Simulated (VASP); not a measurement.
The system is CsGeI3.

```
Cs I Ge
1.0
     4.35337   -4.22419    0.00000
     4.35337    4.22419    0.00000
    -0.32427    0.00000    6.11950
Cs I Ge
1 3 1
Direct
  0.91099 0.91099 0.58661
  0.40881 0.91993 0.09324
  0.91993 0.40881 0.09324
  0.41162 0.41162 0.58077
  0.37265 0.37265 0.13414
```

The cell comes from a database or a generator and needn't be the stable form of this composition.

```yaml
Program: VASP 6.6.1
Task: single point
Functional: PBE
Potentials_or_basis: VASP PAW PBE potentials, release 64 (Cs_sv, I, Ge_d)
Cutoff: 520 eV
k_mesh: 5 × 5 × 5
Occupations: fermi-dirac, width 0.05 eV
Spin: no spin polarisation
```

On this cell: pressure 0.4 GPa; largest force 0.253 eV/Å; band gap on the k mesh 1.82 eV, direct.

The same run follows on a disturbed copy (atoms moved at random, drawn with an rms of 0.05 Å):

```
CELL_PARAMETERS angstrom
4.35337 -4.22419 0.00000
4.35337 4.22419 0.00000
-0.32427 0.00000 6.11950
ATOMIC_POSITIONS crystal
Cs 0.90834 0.91450 0.58450
I 0.42023 0.91448 0.09206
I 0.92212 0.40148 0.08815
I 0.41165 0.41351 0.57851
Ge 0.37686 0.37051 0.12934
```

Problem. What changes?

Solution. The energy moves by -1.0 meV/atom; pressure 0.3 GPa; largest force 0.161 eV/Å; band gap on the k mesh 1.81 eV, direct.

Forces in eV/Å, atoms in the order of the input:
```
Cs  -0.006 -0.017  0.013
I   -0.071 -0.051 -0.028
I   -0.054  0.092 -0.017
I    0.002 -0.011  0.128
Ge   0.129 -0.013 -0.095
```

Stress tensor (GPa, compression positive):
```
 0.31 -0.03  0.09
-0.03  0.37 -0.02
 0.09 -0.02  0.27
```

Caveats: spin-orbit coupling is left out, which moves the levels of the heavy elements; an odd mesh through Γ misses points on the zone boundary, where band edges often lie.

Cost: of two timed runs behind this (PBE single point; inputs of 5 atoms), the shorter needed 2.7 min of wall time and the longer 4.4 min, on one MPI rank of AMD EPYC 9R14 (Zen 4). Launch command: `mpirun -np 1 vasp_std > vasp.out`. The hosts were shared with other jobs.
